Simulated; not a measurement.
Input of a run:

The input input.yaml:

```yaml
crystal:
  lattice:
    - [0.0, 2.179, 2.179]
    - [2.179, 0.0, 2.179]
    - [2.179, 2.179, 0.0]
  atoms:
    - { symbol: Si, position: [0.0, 0.0, 0.0] }
    - { symbol: C, position: [0.75, 0.75, 0.75] }
hamiltonian:
  xc: pbe0
  pseudopotentials: { kind: paw }
kpoints:
  mp_grid: { grid: [5, 5, 5] }
  band_path:
    path:
      - [[0.0, 0.0, 0.0], [0.5, 0.0, 0.5], [0.5, 0.25, 0.75], [0.375, 0.375, 0.75], [0.0, 0.0, 0.0], [0.5, 0.5, 0.5], [0.625, 0.25, 0.625], [0.5, 0.25, 0.75], [0.5, 0.5, 0.5], [0.375, 0.375, 0.75]]
      - [[0.625, 0.25, 0.625], [0.5, 0.0, 0.5]]
    npoints: 4
scf:
  occupations: { method: fermi_dirac, width: 0.05 }
  n_extra_bands: 6
output:
  forces: true
  stress: true
  eigenvalues: true
  fatbands: false
```

Potentials or basis: built-in PAW.

Launch:

```sh
$ dft run input.yaml --threads 2 --pin off --max-ram 5632MiB --backend cpu --events-out ev --progress --plain --runs-dir out
```

**Question.** What does it give for the pressure?

**Answer.** -1.5 GPa.

**Question.** Predict the band gap along the path.

**Answer.** 2.96 eV, indirect (least direct gap 6.47 eV).

Levels at the corners of the path, in eV from the valence-band top:
```
point  band 1  band 2  band 3  band 4  band 5  band 6  band 7  band 8  band 9
    Γ  -17.03    0.00    0.00    0.00    8.28    9.35    9.35    9.35   16.80
    X  -11.61   -8.58   -3.51   -3.51    2.96    6.12   16.70   16.70   17.52
    W  -11.36   -7.72   -5.48   -5.09    7.09   11.67   11.80   11.80   16.92
    K  -11.61   -8.00   -6.07   -2.86    4.83    9.84   14.29   14.97   15.56
    Γ  -17.03    0.00    0.00    0.00    8.28    9.35    9.35    9.35   16.80
    L  -13.17   -9.40   -1.16   -1.16    7.38    9.23    9.23   12.31   18.65
    U  -11.61   -8.00   -6.07   -2.86    4.83    9.84   14.29   14.97   15.56
    W  -11.36   -7.72   -5.48   -5.09    7.09   11.67   11.80   11.80   16.92
    L  -13.17   -9.40   -1.16   -1.16    7.38    9.23    9.23   12.31   18.65
    K  -11.61   -8.00   -6.07   -2.86    4.83    9.84   14.29   14.97   15.56
    U  -11.61   -8.00   -6.07   -2.86    4.83    9.84   14.29   14.97   15.56
    X  -11.61   -8.58   -3.51   -3.51    2.96    6.12   16.70   16.70   17.52
```

Caveat: the k mesh is coarse (spacing up to 0.50 Å⁻¹), so the values aren't converged, least of all with exact exchange; the PAW data sets come from PBE, with cores solved anew for the run's functional, which leaves a small shift of forces and pressure; the thresholds are loose for stress.

The PBE0 band structure behind this (2 atoms in its input) took 53 s of wall time on 2 threads of Intel Xeon at 2.7 GHz, with a peak memory of 0.48 GiB. The host was shared with other jobs. The program was a development build.
